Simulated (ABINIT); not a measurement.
SnS:

```
CELL_PARAMETERS angstrom
2.07400 -5.74000 0.00000
2.07400 5.74000 0.00000
0.00000 0.00000 4.17700
ATOMIC_POSITIONS crystal
Sn 0.12000 0.88000 0.75000
Sn 0.88000 0.12000 0.25000
S 0.34900 0.65100 0.75000
S 0.65100 0.34900 0.25000
```

Measurements of this composition are mostly on another form, of space group No. 62.

- Program: ABINIT 10.8.3 (patched build)
- Task: relaxation of cell and atoms
- Functional: PBEsol
- Potentials or basis: JTH PAW PBE v2.0
- Cutoff: 599 eV
- k mesh: 7 × 7 × 7
- Occupations: fermi-dirac, width 0.05 eV
- Spin: no spin polarisation

At the start: pressure -4.3 GPa; volume 24.86 Å³/atom.

Question: Where does the relaxation end?

Answer: Over 8 steps the energy falls by 30.5 meV/atom and the volume is 23.08 Å³/atom (-7.2 %); space group Cmcm (No. 63, to 0.05 Å).

The path:
```
step  energy change (eV)  largest force (eV/Å)  pressure (GPa)  volume (Å³)
   1              0.0000                0.4821           -4.27        99.45
   2             -0.0479                0.2719           -3.22        98.16
   3             -0.1122                0.1546           -0.35        94.00
   4             -0.1205                0.0479           -0.13        92.81
   5             -0.1212                0.0224           -0.09        92.58
   6             -0.1217                0.0065            0.00        92.30
   7             -0.1218                0.0023            0.01        92.30
   8             -0.1218                0.0049            0.01        92.32
```

Final structure:
```xyz
4
Lattice="2.0185 -5.6572 0.0000 2.0185 5.6572 0.0000 0.0000 0.0000 4.0425" Properties=species:S:1:pos:R:3 pbc="T T T"
Sn    2.0185    4.2617    3.0318
Sn    2.0185   -4.2617    1.0106
S     2.0185    1.6729    3.0318
S     2.0185   -1.6729    1.0106
```

Caveat: the PAW data sets were made with another functional, which shifts forces and pressure a little.

Cost: the PBEsol cell relaxation behind this (4 atoms in its input) needed 12 min (wall time) on 4 MPI ranks of Intel Xeon Platinum 8259CL (Skylake/Cascade Lake). Command: `mpirun --bind-to none -np 4 abinit run.abi > log 2>&1`. The host was shared with other jobs, which can slow a run.
